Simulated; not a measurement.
Working through a scan of the energy under strain of TaSeS, space group P3m1

With the program, Python API.

Notebook, run cell by cell (the value of a cell's last expression is shown):

```python
import dft as az
import numpy as np
from tabulate import tabulate
```

```python
VECTORS = np.array([
    [3.433328, 0.0, 0.0],
    [-1.716664, 2.973349, 0.0],
    [0.0, 0.0, 6.39995],
])
SITES = [
    ("Ta", (0.0, 0.0, 0.010597)),
    ("Se", (2 / 3, 1 / 3, 0.743908)),
    ("S", (1 / 3, 2 / 3, 0.245495)),
]
```

```python
def on_lattice(cell):
    crystal = az.Crystal(lattice=az.Lattice.of(cell))
    for symbol, position in SITES:
        crystal = crystal.atom(symbol, position)
    return crystal
```

```python
# clamped ions: the fractional positions stay as typed
values = np.linspace(-0.03, 0.03, 5)
energies = []
for d in values:
    strain = np.diag([d, d, 0])
    cell = VECTORS @ (np.eye(3) + strain)
    calculation = (
        on_lattice(cell).calculation()
        .occupations(az.OccupationsMethod.FERMI_DIRAC, width=50 * az.meV)  # the run then minimises F = E - TS
        .functional("pbesol")
        .basis(520)  # plane waves up to this kinetic energy
        .kpoints(12, 12, 6)
    )
    data = calculation.run(threads=1).report
    energies.append(data["free_energy_ev"] / len(SITES))
    print(f"d = {d:+.4f}  F = {energies[-1]:.5f} eV/atom")
energies = np.array(energies)
```

    d = -0.0300  F = -5372.81447 eV/atom
    DeckWarning: crystal.lattice misses the space group found at crystal.symmetry.tolerance 1.0e-5 in a digit that the deck types, which is why this is a warning: making the lattice exact moves one of its numbers by a whole unit of that number's last typed decimal, or more. The operation that it misses by the most changes [...]
    d = -0.0150  F = -5372.81896 eV/atom
    d = +0.0000  F = -5372.80791 eV/atom
    d = +0.0150  F = -5372.78280 eV/atom
    d = +0.0300  F = -5372.74510 eV/atom

```python
print(tabulate(zip(values, 1000 * (energies - energies.min())), headers=["strain", "dE (meV/atom)"], floatfmt=".3f"))
curvature = 2 * np.polyfit(values, energies, 3)[1]
volume = abs(np.linalg.det(VECTORS)) / len(SITES)
print(f"d2E/dd2 over the volume: {curvature / volume * 160.21766:.1f} GPa")
```

      strain    dE (meV/atom)
    --------  ---------------
      -0.030            4.483
      -0.015            0.000
       0.000           11.049
       0.015           36.160
       0.030           73.859
    d2E/dd2 over the volume: 459.8 GPa

Against the unstrained cell the energy per atom changes by -6.57 meV at one end of the scan and +62.81 meV at the other, and its second derivative over the volume is 459.8 GPa.

Notes:
- Total energies depend on the potentials; only differences at equal settings carry meaning.
- The run is spin-unpolarised.
- The curvature belongs to this strain pattern and to the cell's stress; it equals a single elastic constant only for simple patterns.
- In a metal a curvature from energy changes of a few meV or less hangs on mesh and smearing, in size and even in sign.
- Spin-orbit coupling, which matters for elements this heavy, is left out.
- The structure comes from a database of computed cells and needn't be a stable or known phase.
- Warnings are shown shortened and without file and line.
- The ions keep their fractional positions (clamped ions).
- Wall time of the script: 72 s on 1 thread of Arm Neoverse V1, on a shared host, peak memory 0.56 GiB.
